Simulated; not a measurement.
All numbers below come from DFT PBE, scalar-relativistic, plane waves, PAW. All cells share a 420 eV cutoff and Γ-centred k meshes spaced about 0.3 Å⁻¹ or finer (0.25 for metals, 2π included). No spin polarisation.

A search over trial structures of YPO₄ gave this relaxed cell.

```
Y P O
1.0
    -3.48861    3.48861    3.02705
     3.48861   -3.48861    3.02705
     3.48861    3.48861   -3.02705
Y P O
2 2 8
Direct
  0.75000 0.25000 0.50000
  0.00000 0.00000 0.00000
  0.25000 0.75000 0.50000
  0.50000 0.50000 0.00000
  0.08922 0.76331 0.67408
  0.08922 0.41514 0.32592
  0.58486 0.91078 0.67408
  0.23669 0.91078 0.32592
  0.66078 0.48669 0.82592
  0.66078 0.83486 0.17408
  0.16514 0.33922 0.82592
  0.51331 0.33922 0.17408
```

Problem. Is this structure dynamically stable?

Solution. As far as tested, yes. The phonons on a 2×2×2 q mesh of the computed 12-atom cell show no imaginary mode. After random moves of the atoms it relaxes back. The optical modes at Γ run from 120 to 1011 cm⁻¹ without the long-range field that lifts LO modes in polar insulators, and the highest mode on the mesh lies at 1111 cm⁻¹. The cell is of the zircon type. Around Y lie 8 O at 2.34–2.39 Å and 2 P at 3.03 Å; P has 4 O at 1.56 Å and 2 Y at 3.03 Å; O is surrounded by 1 P at 1.56 Å and 2 Y at 2.34–2.39 Å. It has the structure into which a cell as deposited in COD relaxes.

Wall time of the runs, where recorded: PBE cell relaxation (3 runs, 12 atoms), 2.2 to 2.8 min each on one thread; PBE phonon run, 34 min on 3 threads. They ran on Arm Neoverse N1. Each time covers all that its run computed. The hosts were shared, so the times are rough. The program was a development build.
